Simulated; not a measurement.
**K₃YV₂O₈: checking a database structure before trusting its electric field gradients**

The cell is a Materials Project structure (computed, not necessarily an observed phase).

```cif
data_K3YV2O8
_symmetry_space_group_name_H-M 'P-3m1'
_symmetry_Int_Tables_number 164
_cell_length_a 6.0214
_cell_length_b 6.0214
_cell_length_c 7.8169
_cell_angle_alpha 90.000
_cell_angle_beta 90.000
_cell_angle_gamma 120.000
loop_
_atom_site_label
_atom_site_type_symbol
_atom_site_symmetry_multiplicity
_atom_site_Wyckoff_symbol
_atom_site_fract_x
_atom_site_fract_y
_atom_site_fract_z
K1 K 2 d 0.3333 0.6667 0.7067
K3 K 1 a 0.0000 0.0000 0.0000
Y Y 1 b 0.0000 0.0000 0.5000
V V 2 d 0.3333 0.6667 0.2515
O7 O 2 d 0.3333 0.6667 0.0363
O9 O 6 i 0.1741 0.8259 0.3281
```

One atom of each set is listed.

Level of theory: DFT, PBE, plane waves and PAW, scalar-relativistic, 420 eV cutoff, Γ-centred 5×5×3 k-points, Fermi–Dirac smearing 0.02 eV.

**Question.** Do the atoms and the cell lie near the calculated equilibrium?

**Answer.** Not quite. The largest force is 0.85 eV/Å, on atom 7 (O: 1 V at 1.68 Å; also 1 K at 2.58 Å), and the pressure is -2.3 GPa. Relaxing the atoms is still advisable, since electric field gradients respond to shifts of a few hundredths of an ångström.

Time and hardware: the run behind this (14 atoms in its input) took 11 s on one thread of Intel Xeon 6975P-C (Granite Rapids). The command was `dft run input.yaml --threads 1 --pin off --max-ram 2560MiB --backend cpu --events-out ev --progress --plain --runs-dir out`. The host was shared, so the time is rough. The program was a development build.
